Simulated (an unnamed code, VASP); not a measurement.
## CsH in VASP and in the unnamed code

POSCAR

```
CsH
1.0
    3.9499145301      0.0000000000      0.0000000000
    0.0000000000      3.9499145301      0.0000000000
    0.0000000000      0.0000000000      3.9499145301
Cs H
1 1
Direct
    0.0000000000      0.0000000000      0.0000000000
    0.5000000000      0.5000000000      0.5000000000
```

File INCAR.step1:

```
SYSTEM = CsH
PREC = Accurate
ENCUT = 520
ISMEAR = 0
SIGMA = 0.02
LREAL = .FALSE.
LASPH = .TRUE.
NELM = 100
NBANDS = 12
GGA = PE
ALGO = Normal
EDIFF = 1E-4
LWAVE = .TRUE.
LCHARG = .FALSE.
```

The input INCAR.step2:

```
SYSTEM = CsH
PREC = Accurate
ENCUT = 520
EDIFF = 1E-6
ISMEAR = 0
SIGMA = 0.02
LREAL = .FALSE.
LASPH = .TRUE.
NELM = 100
ALGO = Normal
ISIF = 2
LWAVE = .FALSE.
LCHARG = .TRUE.
METAGGA = R2SCAN
LMIXTAU = .TRUE.
LELF = .TRUE.
LVHAR = .TRUE.
NBANDS = 12
ISTART = 1
```

File KPOINTS:

```
regular mesh
0
G
  8 8 8
  0 0 0
```

Input for the unnamed code:

```yaml
crystal:
  lattice:
    - [3.9499145301, 0.0, 0.0]
    - [0.0, 3.9499145301, 0.0]
    - [0.0, 0.0, 3.9499145301]
  atoms:
    - { symbol: Cs, position: [0.0, 0.0, 0.0] }
    - { symbol: H, position: [0.5, 0.5, 0.5] }
basis:
  ecutwfc: 500
kpoints:
  mp_grid: { grid: [8, 8, 8] }
hamiltonian:
  xc: r2scan
scf:
  occupations: { method: gaussian, width: 0.02 }
output:
  forces: true
  stress: true
  eigenvalues: true
  populations: true
```

Alike in both runs: task single point; functional r2SCAN; k mesh 8 × 8 × 8; occupations gaussian, width 0.02 eV; no spin polarisation.

|  | VASP | unnamed code |
| --- | --- | --- |
| version | VASP 6.6.1 | unnamed code |
| potentials or method | VASP PAW PBE potentials, release 64 (Cs_sv, H) | scalar-relativistic, plane waves, PAW |
| plane-wave cutoff (eV) | 520 | 500 |
| valence electrons in the cell | 10 | 10 |

|  | VASP | unnamed code | unnamed code less VASP |
| --- | --- | --- | --- |
| gap on the k mesh at the Fermi level (eV) | 2.98 | 3.00 | +0.029 |
| least direct gap on the mesh (eV) | 3.19 | 3.21 | +0.024 |
| pressure (GPa) | -1.1 | -1.1 | -0.03 |

The functional is the same, so the differences come from potentials, cutoffs and numerics.

Caveats: the PAW data sets were made with another functional, which shifts forces and pressure a little (VASP); spin-orbit coupling is left out, which moves the levels of the heavy elements. A k mesh can miss the band edges.

Cost of the runs:

- unnamed code: 5.8 s of wall time on 1 thread (processor not recorded), started by `dft run input.yaml --threads 1 --pin off --max-ram 1331MiB --backend cpu --events-out ev --progress --plain --runs-dir out`.

Each run was timed once on a shared host, so it is rough. A run may also have computed things that aren't shown. The unnamed code was a development build. These times show the scale of the cost.
